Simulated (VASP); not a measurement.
Wanted: the native input for a VASP 6.6.1 run.

| Quantity | Value |
| --- | --- |
| Task | relaxation of cell and atoms |
| Functional | PBEsol |
| Dispersion | D3 |
| Potentials or basis | VASP PAW PBE potentials, release 64 (Te, In_d) |
| Cutoff | 600 eV |
| k mesh | 8 × 8 × 8 |
| Occupations | fermi-dirac, width 0.05 eV |
| Spin | no spin polarisation |
| Further INCAR settings | ALGO = Fast; EDIFF = 1e-06; IBRION = 2; EDIFFG = -0.02; NSW = 60; ISIF = 3 |

The structure of InTe lies in POSCAR:

```
InTe
1.0
    0.0000000000      3.0800000000      3.0800000000
    3.0800000000      0.0000000000      3.0800000000
    3.0800000000      3.0800000000      0.0000000000
Te In
1 1
Direct
    0.5000000000      0.5000000000      0.5000000000
    0.0000000000      0.0000000000      0.0000000000
```

The input as run:

INCAR

```
PREC = Accurate
ENCUT = 600
EDIFF = 1E-6
ISMEAR = -1
SIGMA = 0.05
LREAL = False
LASPH = True
NELM = 80
ALGO = Fast
ISIF = 3
LWAVE = False
LCHARG = False
GGA = PS
IVDW = 11
IBRION = 2
NSW = 60
EDIFFG = -0.02
```

KPOINTS

```
regular mesh
0
Gamma
  8 8 8
```

Potentials or basis: VASP PAW PBE potentials, release 64 (Te, In_d).

The run is started by

```sh
$ cat potpaw_PBE.64/Te/POTCAR potpaw_PBE.64/In_d/POTCAR > POTCAR
$ mpirun -np 1 vasp_std > vasp.out
```

It gave:

The relaxed volume is 28.80 Å³/atom, the relaxed cell is a = 4.335 Å, b = 4.335 Å, c = 4.335 Å, α = 60.00°, β = 60.00°, γ = 60.00° and the space group after relaxing (to 0.05 Å) is Fm-3m (No. 225). The energy gained by relaxing is 1.0 meV/atom, the ionic steps are 6 and the pressure after relaxing is 0.0 GPa. The band gap on the k mesh is none (metal or under the smearing width) and the dispersion energy per atom is -0.218 eV.

Caveat: the PAW data sets were made with another functional, which shifts forces and pressure a little; pairwise dispersion overbinds metals, which lowers pressure and volume.

It took 120 s on 1 thread of Intel(R) Xeon(R) Platinum 8488C (Sapphire Rapids), with other jobs on the host, peak memory 0.23 GiB.
